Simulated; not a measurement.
# Cs$_{3}$Bi: computed DOS

```cif
data_structure
_symmetry_space_group_name_H-M 'Fm-3m'
_symmetry_Int_Tables_number 225
_cell_length_a 9.3932
_cell_length_b 9.3932
_cell_length_c 9.3932
_cell_angle_alpha 90.000
_cell_angle_beta 90.000
_cell_angle_gamma 90.000
_cell_volume 828.78
loop_
_atom_site_label
_atom_site_type_symbol
_atom_site_symmetry_multiplicity
_atom_site_Wyckoff_symbol
_atom_site_fract_x
_atom_site_fract_y
_atom_site_fract_z
_atom_site_occupancy
Cs1 Cs 8 c 0.25000 0.75000 0.75000 1
Cs2 Cs 4 b 0.50000 0.00000 0.00000 1
Bi1 Bi 4 a 0.00000 0.00000 0.00000 1
```

The runs use the primitive cell with vectors (0.000, 4.697, 4.697), (4.697, 0.000, 4.697), (4.697, 4.697, 0.000) Å, to which the k mesh refers.

The cell is the one relaxed in the Materials Project (mp-635413), not relaxed further here; entries there can be hypothetical.

No spin–orbit coupling, which matters for the heavy atoms here.

All numbers below come from an electronic-structure code, DFT, r2SCAN, all-electron LAPW, scalar-relativistic.

Numerical set-up: a Γ-centred 8×8×8 k mesh, Fermi–Dirac smearing of 0.03 eV, basis error target 0.5 meV/atom, no spin polarisation.

States per eV and cell, averaged over 0.6 eV, from -10.0 to 3.6 eV, with energies (bin centres) from the valence-band top; empty bins are left out. The partial columns, the largest 3 alone, are projections on Löwdin-orthogonalised atomic shells (those that the program's projection atoms carry: the occupied ones and, for some elements, an empty d or f shell; other empty shells have no column), summed over atoms of an element. Weights on diffuse s and p shells depend on that basis and aren't pure angular character.

| E (eV) | total | Cs 5p | Bi 6p | Cs 6s |
| --- | --- | --- | --- | --- |
| -9.8 | 17.21 | 16.88 | 0.08 | 0.08 |
| -9.2 | 0.67 | 0.10 | 0.00 | 0.06 |
| -8.6 | 2.67 | 0.46 | 0.00 | 0.07 |
| -0.8 | 3.33 | 0.07 | 2.20 | 0.84 |
| -0.2 | 6.67 | 0.12 | 5.73 | 0.30 |
| 1.0 | 0.06 | 0.00 | 0.01 | 0.03 |
| 1.6 | 1.47 | 0.02 | 0.07 | 0.62 |
| 2.2 | 6.30 | 0.06 | 0.28 | 2.58 |
| 2.8 | 7.99 | 0.03 | 0.25 | 1.17 |
| 3.4 | 5.01 | 0.02 | 0.14 | 0.37 |

Question: Which of the resolved shells contributes most in the top eV of the valence band?

Answer: Bi 6p, with 79 % of all states there; Cs 6s follows with 11 %.

Time and hardware: the run behind this (4 atoms in its input) needed 52 s of wall time on one thread of Intel Xeon 6975P-C (Granite Rapids), with a peak memory of 0.67 GiB. Command: `dft run input.yaml --threads 1 --pin off --max-ram 4096MiB --backend cpu --events-out ev --progress --plain --runs-dir out`. The host was shared, and the program was a development build.
